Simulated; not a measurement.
**LaFeSi: what a change of hamiltonian.hubbard, hamiltonian.xc, scf.mixing.algorithm, scf.mixing.beta, scf.mixing.ndim does**

Computed with a plane-wave PAW code (scalar-relativistic, PAW set soft_2): PBEsol, no spin polarisation, 420 eV cutoff, k-mesh 8×8×6. These are the settings of the reference run.

Cell:

```yaml
crystal:
  lattice:
    - [4.04556, 0.00000, 0.00000]
    - [0.00000, 4.04556, 0.00000]
    - [0.00000, 0.00000, 7.01522]
  atoms:
    - { symbol: Fe, position: [0.00000, 0.00000, 0.00000] }
    - { symbol: Fe, position: [0.50000, 0.50000, 0.00000] }
    - { symbol: La, position: [0.50000, 0.00000, 0.68722] }
    - { symbol: La, position: [0.00000, 0.50000, 0.31278] }
    - { symbol: Si, position: [0.50000, 0.00000, 0.15707] }
    - { symbol: Si, position: [0.00000, 0.50000, 0.84293] }
```

The reference run of this cell is solved again as a single point with these keys changed:

| key | reference run | changed run |
| --- | --- | --- |
| hamiltonian.hubbard | not typed | {sites: [{species: La, l: f, u_eff: 4.0}], double_counting: amf} |
| hamiltonian.xc | pbesol | revpbe |
| scf.mixing.algorithm | not typed | msr1 |
| scf.mixing.beta | not typed | 0.7 |
| scf.mixing.ndim | not typed | 4 |

Q: Does this change matter?

A: 

| quantity | reference run | changed run |
| --- | --- | --- |
| pressure (GPa) | 0.0 | 6.0 |
| largest force (eV/Å) | 0.00 | 0.29 |
| gap on the mesh (eV) | 0.00 | 0.00 |

The Hamiltonian isn't the same, so energies aren't compared. It took 12 iterations.

Caveats: the reference run: a metal with Cr, Mn, Fe, Co or Ni was run without spin, and may be magnetic; a single point, atoms not relaxed again; a change of U can also leave the f or d shell in another state.

Run times: of two timed runs behind this (inputs of 6 atoms), the shorter took 2.1 s of wall time and the longer 5.6 s, on 8 threads of AMD EPYC 9R45 (Zen 5). Of these: PBEsol cell relaxation, 5.6 s. Launch command: `dft run input.yaml --threads 8 --pin off --max-ram 14336MiB --backend cpu --events-out ev --progress --plain --runs-dir out`. The hosts were shared, so the times are rough. The program was a development build.
